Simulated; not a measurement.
This is a single-point calculation with a plane-wave code on Pb₃GeO₅ (Cmm2) from a database of computed structures; the level of theory is PBE0. The geometry is the r2SCAN+rVV10 minimum.

The input:
```yaml
crystal:
  lattice:
    - [3.7147720003, -3.7766670356, 0.0]
    - [3.7147720003, 3.7766670356, 0.0]
    - [0.0, 0.0, 5.4390517794]
  atoms:
    - { symbol: Ge, position: [0.0, 0.0, 0.4828073526] }
    - { symbol: Pb, position: [0.5, 0.5, 0.4530311273] }
    - { symbol: Pb, position: [0.5, 0.0, 0.9779494263] }
    - { symbol: Pb, position: [0.0, 0.5, 0.9779494263] }
    - { symbol: O, position: [0.8131419129, 0.1868580871, 0.2899001119] }
    - { symbol: O, position: [0.8089545152, 0.8089545152, 0.6723773217] }
    - { symbol: O, position: [0.1910454848, 0.1910454848, 0.6723773217] }
    - { symbol: O, position: [0.1868580871, 0.8131419129, 0.2899001119] }
    - { symbol: O, position: [0.5, 0.5, 0.0336268006] }
kpoints:
  mp_grid: { grid: [4, 4, 4] }
  band_path:
    path:
      - [0.0, 0.0, 0.0]
      - [0.5, -0.5, 0.0]
      - [0.5081272511, -0.4918727489, 0.0]
      - [0.4918727489, 0.4918727489, 0.0]
      - [0.0, 0.0, -0.5]
      - [0.4918727489, 0.4918727489, -0.5]
      - [0.5081272511, -0.4918727489, -0.5]
      - [0.5, -0.5, -0.5]
      - [0.5, 0.0, 0.0]
    npoints: 1
hamiltonian:
  xc: pbe0
scf:
  occupations: { method: fixed }
  n_extra_bands: 6
output:
  forces: true
  stress: true
  eigenvalues: true
```

Run as `dft run input.yaml --threads 4 --pin off --max-ram 6451MiB --backend cpu --events-out ev --progress --plain --runs-dir out`.

**Question.** It ran on 4 threads of Intel(R) Xeon(R) Processor @ 2.50GHz (Skylake/Cascade Lake), on a shared host, load about 0.9 per core. About how long did it take, and what peak of host memory did it reach?

**Answer.** About 9.1 min, with a peak of 3.8 GiB.

What the program printed (shortened):
```
scf.n_extra_bands = 6 over 43 filled bands (N_el = 86.0): the run solves 49 bands
Functional definition: PBE0
Crystal: 9 atoms, lattice volume = 152.614 Å³
Basis set: ecut = 420 eV, 2975 PW (Γ)
Symmetry: 4 space group operations
Space group: Cmm2 (ITA 35)
k-points: 21 of 64 (time reversal used)
hybrid outer 1: dexx = +5.885e-2 eV, tail = 1.81e-4 eV
hybrid outer 2: dexx = +3.126e-6 eV, tail = 5.85e-8 eV, Δε = 3.61e-3 eV, ΔF = 1.69e-2 eV/Å
hybrid outer 3: dexx = +1.593e-9 eV, tail = 1.12e-9 eV, Δε = 5.75e-5 eV, ΔF = 1.05e-4 eV/Å
NSCF: frozen V_eff on 9 k-points
Free energy (F): -42851.184945 eV
Fermi energy:    7.424996 eV
--- Forces (eV/Å), atoms counted from 1 ---
  atom   1  Ge      0.00000      0.00000    -0.00392
  atom   2  Pb      0.00000      0.00000    -0.16033
  atom   3  Pb      0.00000      0.00000      0.02191
  atom   4  Pb      0.00000      0.00000      0.02191
  atom   5  O       0.00000    -0.11413      0.08364
  atom   6  O       0.13671      0.00000    -0.08434
  atom   7  O     -0.13671      0.00000    -0.08434
  atom   8  O       0.00000      0.11413      0.08364
  atom   9  O       0.00000      0.00000      0.12185
--- Stress (GPa, compression-positive) ---
        1.393919       0.000000       0.000000
        0.000000       1.274972       0.000000
        0.000000       0.000000       1.089799
  P = ⅓ Tr σ = 1.2529 GPa (12.529 kbar)
```

Levels at the listed points, from bands.tsv (eV from the Fermi energy, bands near the gap, counted from 0):
```tsv
# k_distance	band_38	band_39	band_40	band_41	band_42	band_43	band_44	band_45	band_46
# fermi_ev = 7.424996
# [0, 0, 0] at k_distance = 0.000000
# [0.5, -0.5, 0] at k_distance = 0.831843
# [0.5081272511, -0.4918727489, 0] at k_distance = 0.845589
# [0.4918727489, 0.4918727489, 0] at k_distance = 2.012392
# [0, 0, -0.5] at k_distance = 3.025196
# [0.4918727489, 0.4918727489, -0.5] at k_distance = 3.857152
# [0.5081272511, -0.4918727489, -0.5] at k_distance = 5.023955
# [0.5, -0.5, -0.5] at k_distance = 5.037702
# [0.5, 0, 0] at k_distance = 5.865600
# levels_relative_to = fermi_ev
0.000	-2.538	-2.431	-2.159	-1.543	-1.097	4.262	4.416	4.675	7.472
0.832	-1.849	-1.844	-1.709	-0.120	-0.047	3.350	4.663	5.597	5.810
0.846	-1.855	-1.836	-1.709	-0.121	-0.048	3.351	4.665	5.598	5.809
2.012	-1.855	-1.836	-1.709	-0.121	-0.048	3.351	4.665	5.598	5.809
3.025	-2.105	-1.893	-1.374	-0.713	-0.279	4.028	4.878	5.512	5.890
3.857	-2.817	-2.789	-0.617	-0.514	-0.277	3.273	4.548	4.752	4.977
5.024	-2.817	-2.789	-0.617	-0.514	-0.277	3.273	4.548	4.752	4.977
5.038	-2.820	-2.791	-0.614	-0.516	-0.276	3.271	4.548	4.751	4.979
5.866	-2.033	-1.991	-1.264	-0.444	-0.219	4.064	5.202	5.276	5.342
```
In order the rows are Γ, Y, C₀, Σ₀, Z, A₀, E₀, T, S.

PBE0 gives an indirect gap of 3.27 eV, from R to T; the least direct gap is 3.40 eV at Y. With the atoms held, the mean pressure is +1.3 GPa (compression positive). (The program warns that its thresholds are loose for a hybrid's stress.) The largest force is 0.16 eV/Å.

Spin-unpolarised throughout; all numbers are computed.

Spin-orbit coupling is left out; in compounds of Pb, Bi, Tl or Hg it can lower a gap by up to about 1 eV, split its edges or invert the bands.

The meshes of the hybrids are coarse, so their gaps aren't converged to the digits shown.
